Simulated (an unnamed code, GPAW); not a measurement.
## A script for NaCl (PBE in single-zeta orbitals)

These are simulated results from GPAW 26.7.0, not measurements. The cell began as a measured structure and was relaxed with r2SCAN in plane waves (unnamed code). All runs are without spin polarisation.

It is cubic, Fm-3m (No. 225); conventional cell a = 5.605 Å, 22.02 Å³ an atom. Around Na lie 6 Cl at 2.80 Å; around Cl lie 6 Na at 2.80 Å.

The basis is minimal: single zeta, one radial function for each shell that the log's basis lists. It describes the filled bands fairly and the empty ones poorly.

run.py reads:

```python
import json
from ase import Atoms
from gpaw import GPAW, PW, FermiDirac

atoms = Atoms(['Na', 'Cl'],
              cell=[[0.0, 2.80273194, 2.80273194], [2.80273194, 0.0, 2.80273194], [2.80273194, 2.80273194, 0.0]],
              scaled_positions=[[0.0, 0.0, 0.0], [0.5, 0.5, 0.5]],
              pbc=True)
calc = GPAW(mode='lcao', basis='sz(dzp)', h=0.2, xc='PBE', kpts={'size': (6, 6, 6), 'gamma': True},
            occupations=FermiDirac(0.02), maxiter=100, legacy_gpaw=True, txt='gpaw.txt')
atoms.calc = calc
res = {'energy': atoms.get_potential_energy(force_consistent=True)}
res['electrons'] = calc.get_number_of_electrons()
res['k'] = calc.get_ibz_k_points().tolist()
res['levels'] = [calc.get_eigenvalues(kpt=i).tolist() for i in range(len(res['k']))]
points = [[0.0, 0.0, 0.0], [0.5, 0.0, 0.5], [0.625, 0.25, 0.625], [0.375, 0.375, 0.75], [0.5, 0.5, 0.5], [0.5, 0.25, 0.75]]
bands = calc.fixed_density(kpts=points, symmetry='off', txt='bands.txt')
res['points'] = [bands.get_eigenvalues(kpt=i).tolist() for i in range(len(points))]
json.dump(res, open('results.json', 'w'))
print('free energy (eV):', round(res['energy'], 5))
```

Command: `python run.py`.

The log gpaw.txt, trimmed of paths, versions and times, then the last line on the terminal. An iter line gives the energy in eV and the logarithms of the changes of orbitals (plane waves alone) and density (c: converged):

```
___ ___ ___ _ _ _
 |   |   |_  | | | |

 | | | | | . | | | |

 |__ |  _|___|_____|  26.7.0
 |___|_|

Input parameters:
  basis: sz(dzp)
  h: 0.2
  kpts: {gamma: True,
         size: (6, 6, 6)}
  maxiter: 100
  mode: lcao
  occupations: {fixmagmom: False,
                name: fermi-dirac,
                width: 0.02}
  xc: PBE

System changes: positions, numbers, cell, pbc, initial_charges, initial_magmoms

Initialize ...

species:
  Na:
    name:    Sodium
    Z:       11.0
    valence: 7
    core:    4
    charge:  0.0  # [|e|]
    compensation charges:
      type: gauss
      rc: 0.37  # [Å]
      lmax: 2
    cutoffs:
      filter: 2.17  # [Å]
      core: 2.59  # [Å]
    projectors
    | kind |    occ | energy [eV] | rcut [Å] |

    |------|--------|-------------|----------|

    |   3s |  1.000 |      -2.744 |    1.201 |

    |   2p |  6.000 |     -28.672 |    1.217 |

    |   3p |  0.000 |      -0.743 |    1.217 |

    |    s |        |      24.468 |    1.201 |

    |    d |        |       0.000 |    1.238 |

    LCAO basis set for Na:
      Name: sz(dzp)
      Number of radial functions: 3
      Number of spherical harmonics: 7
        l=0, rc=11.4062 Bohr: 3s-sz confined orbital
        l=1, rc=3.6719 Bohr: 2p-sz confined orbital
        l=1, rc=15.9375 Bohr: 3p-sz confined orbital
      Number of RI-basis functions 0

  Cl:
    name:    Chlorine
    Z:       17.0
    valence: 7
    core:    10
    charge:  0.0  # [|e|]
    compensation charges:
      type: gauss
      rc: 0.25  # [Å]
      lmax: 2
    cutoffs:
      filter: 1.40  # [Å]
      core: 1.49  # [Å]
    projectors
    | kind |    occ | energy [eV] | rcut [Å] |

    |------|--------|-------------|----------|

    |   3s |  2.000 |     -20.689 |    0.794 |

    |   3p |  5.000 |      -8.594 |    0.794 |

    |    s |        |       6.523 |    0.794 |

    |    p |        |      18.617 |    0.794 |

    |    d |        |       0.000 |    0.794 |

    LCAO basis set for Cl:
      Name: sz(dzp)
      Number of radial functions: 2
      Number of spherical harmonics: 4
        l=0, rc=5.1719 Bohr: 3s-sz confined orbital
        l=1, rc=6.2656 Bohr: 3p-sz confined orbital
      Number of RI-basis functions 0

Reference energy: -16973.559893  # eV

Spin-paired calculation

Convergence criteria:
 Maximum [total energy] change in last 3 cyles: 0.0005 eV / valence electron
 Maximum integral of absolute [dens]ity change: 0.0001 electrons / valence electron
 Maximum integral of absolute [eigenst]ate change: 4e-08 eV^2 / valence electron
 Maximum number of scf [iter]ations: 100
 (Square brackets indicate name in SCF output, whereas a 'c' in
 the SCF output indicates the quantity has converged.)

Symmetries present (total): 48

  ( 1  0  0)  ( 1  0  0)  ( 1  0  0)  ( 1  0  0)  ( 1  0 -1)  ( 1  0 -1)
  ( 1  0 -1)  ( 1 -1  0)  ( 0  1  0)  ( 0  0  1)  ( 1  0  0)  ( 1 -1  0)
  ( 1 -1  0)  ( 1  0 -1)  ( 0  0  1)  ( 0  1  0)  ( 1 -1  0)  ( 1  0  0)

  ( 1  0 -1)  ( 1  0 -1)  ( 1 -1  0)  ( 1 -1  0)  ( 1 -1  0)  ( 1 -1  0)
  ( 0  1 -1)  ( 0  0 -1)  ( 1  0  0)  ( 1  0 -1)  ( 0 -1  1)  ( 0 -1  0)
  ( 0  0 -1)  ( 0  1 -1)  ( 1  0 -1)  ( 1  0  0)  ( 0 -1  0)  ( 0 -1  1)

  ( 0  1  0)  ( 0  1  0)  ( 0  1  0)  ( 0  1  0)  ( 0  1 -1)  ( 0  1 -1)
  ( 1  0  0)  ( 0  1 -1)  ( 0  0  1)  (-1  1  0)  ( 1  0 -1)  ( 0  1  0)
  ( 0  0  1)  (-1  1  0)  ( 1  0  0)  ( 0  1 -1)  ( 0  0 -1)  (-1  1  0)

  ( 0  1 -1)  ( 0  1 -1)  ( 0  0  1)  ( 0  0  1)  ( 0  0  1)  ( 0  0  1)
  ( 0  0 -1)  (-1  1  0)  ( 1  0  0)  ( 0  1  0)  ( 0 -1  1)  (-1  0  1)
  ( 1  0 -1)  ( 0  1  0)  ( 0  1  0)  ( 1  0  0)  (-1  0  1)  ( 0 -1  1)

  ( 0  0 -1)  ( 0  0 -1)  ( 0  0 -1)  ( 0  0 -1)  ( 0 -1  1)  ( 0 -1  1)
  ( 1  0 -1)  ( 0  1 -1)  ( 0 -1  0)  (-1  0  0)  ( 1 -1  0)  ( 0  0  1)
  ( 0  1 -1)  ( 1  0 -1)  (-1  0  0)  ( 0 -1  0)  ( 0 -1  0)  (-1  0  1)

  ( 0 -1  1)  ( 0 -1  1)  ( 0 -1  0)  ( 0 -1  0)  ( 0 -1  0)  ( 0 -1  0)
  ( 0 -1  0)  (-1  0  1)  ( 1 -1  0)  ( 0  0 -1)  ( 0 -1  1)  (-1  0  0)
  ( 1 -1  0)  ( 0  0  1)  ( 0 -1  1)  (-1  0  0)  ( 1 -1  0)  ( 0  0 -1)

  (-1  1  0)  (-1  1  0)  (-1  1  0)  (-1  1  0)  (-1  0  1)  (-1  0  1)
  ( 0  1  0)  ( 0  1 -1)  (-1  0  1)  (-1  0  0)  ( 0  0  1)  ( 0 -1  1)
  ( 0  1 -1)  ( 0  1  0)  (-1  0  0)  (-1  0  1)  ( 0 -1  1)  ( 0  0  1)

  (-1  0  1)  (-1  0  1)  (-1  0  0)  (-1  0  0)  (-1  0  0)  (-1  0  0)
  (-1  1  0)  (-1  0  0)  ( 0  0 -1)  ( 0 -1  0)  (-1  1  0)  (-1  0  1)
  (-1  0  0)  (-1  1  0)  ( 0 -1  0)  ( 0  0 -1)  (-1  0  1)  (-1  1  0)

216 k-points: 6 x 6 x 6 Monkhorst-Pack grid + [1/12,1/12,1/12]
16 k-points in the irreducible part of the Brillouin zone
       k-points in crystal coordinates                weights
   0:     0.00000000    0.00000000    0.00000000          1/216
   1:     0.16666667    0.16666667    0.00000000          6/216
   2:     0.16666667    0.16666667    0.16666667          8/216
   3:     0.33333333    0.16666667    0.16666667         12/216
   4:     0.33333333    0.33333333   -0.33333333         12/216
   5:     0.33333333    0.33333333    0.00000000          6/216
   6:     0.33333333    0.33333333    0.16666667         24/216
   7:     0.33333333    0.33333333    0.33333333          8/216
   8:     0.50000000    0.33333333   -0.33333333         24/216
   9:     0.50000000    0.33333333   -0.16666667         12/216
          ...
  15:     0.50000000    0.50000000    0.50000000          4/216

Wave functions: LCAO
  Diagonalizer: Serial LAPACK
  Atomic Correction: dense with blas
  Data-type: complex

Occupation numbers: Fermi-Dirac:
  width: 0.0200  # eV

Eigensolver
   LCAO using direct dense diagonalizer

Densities:
  Coarse grid: 16*16*16 grid
  Fine grid: 32*32*32 grid
  Total Charge: 0.000000

Density mixing:
  Method: separate
  Backend: msr1
  Linear mixing parameter: 0.05
  old densities: 10
  Width of damping distribution: 1.1
  Damping of long wavelength oscillations: 20

Hamiltonian:
  XC and Coulomb potentials evaluated on a 32*32*32 grid
  Using the PBE Exchange-Correlation functional
  Interpolation: tri-quintic (5. degree polynomial)
  Poisson solver: FastPoissonSolver using
    Stencil: 12*3+1=37 point O(h^6) finite-difference Laplacian
    FFT axes: [np.int64(0), np.int64(1), np.int64(2)]
    FST axes: []

XC parameters: PBE with 2 nearest neighbor stencil

Total number of cores used: 1

Number of atoms: 2
Number of atomic orbitals: 11
Number of bands in calculation: 11
Number of valence electrons: 14
Bands to converge: occupied
Positions:
   0 Na     0.000000    0.000000    0.000000    ( 0.0000,  0.0000,  0.0000)
   1 Cl     2.802732    2.802732    2.802732    ( 0.0000,  0.0000,  0.0000)

Unit cell:
           periodic     x           y           z      points  spacing
  1. axis:    yes    0.000000    2.802732    2.802732    16     0.2023
  2. axis:    yes    2.802732    0.000000    2.802732    16     0.2023
  3. axis:    yes    2.802732    2.802732    0.000000    16     0.2023

  Lengths:   3.963662   3.963662   3.963662
  Angles:   60.000000  60.000000  60.000000

Effective grid spacing dv^(1/3) = 0.2207

iter:   1    -6.222284        c
iter:   2    -6.220452        c -1.51
iter:   3    -6.221531c       c -1.54
iter:   4    -6.221979c       c -2.36
iter:   5    -6.221958c       c -2.88
iter:   6    -6.221958c       c -4.04c

Converged after 6 iterations.

Energy contributions relative to reference atoms: (reference = -16973.559893)

Kinetic:        +16.764423
Potential:      -15.869370
External:        +0.000000
XC:              -7.470537
Entropy (-ST):   -0.000000
Local:           +0.353526
SIC:             +0.000000
--------------------------
Free energy:     -6.221958
Extrapolated:    -6.221958

Showing only first 2 kpts
 Kpt  Band  Eigenvalues  Occupancy
  0     5     -0.20051    2.00000
  0     6     -0.19926    2.00000
  0     7      4.85588    0.00000
  0     8     17.75944    0.00000

  1     5     -0.36767    2.00000
  1     6     -0.36692    2.00000
  1     7      5.97368    0.00000
  1     8     15.04714    0.00000

Fermi level: 1.97503

Gap: 5.055 eV
Transition (v -> c):
  (s=0, k=0, n=6, [0.00, 0.00, 0.00]) -> (s=0, k=0, n=7, [0.00, 0.00, 0.00])
No difference between direct/indirect transitions

free energy (eV): -6.22196
```

The gap in the log is over the mesh alone; results.json adds the listed points. PBE in single-zeta orbitals gives a gap of 5.06 eV. On the same cell, plane-wave PBE (unnamed code, 8×8×8 k points and the special points) gives a gap of 5.18 eV and r2SCAN a gap of 5.98 eV; on shared hosts these took about 2.3 and 5.6 core-seconds on the 2-atom cell. Semilocal gaps usually lie below measured ones.
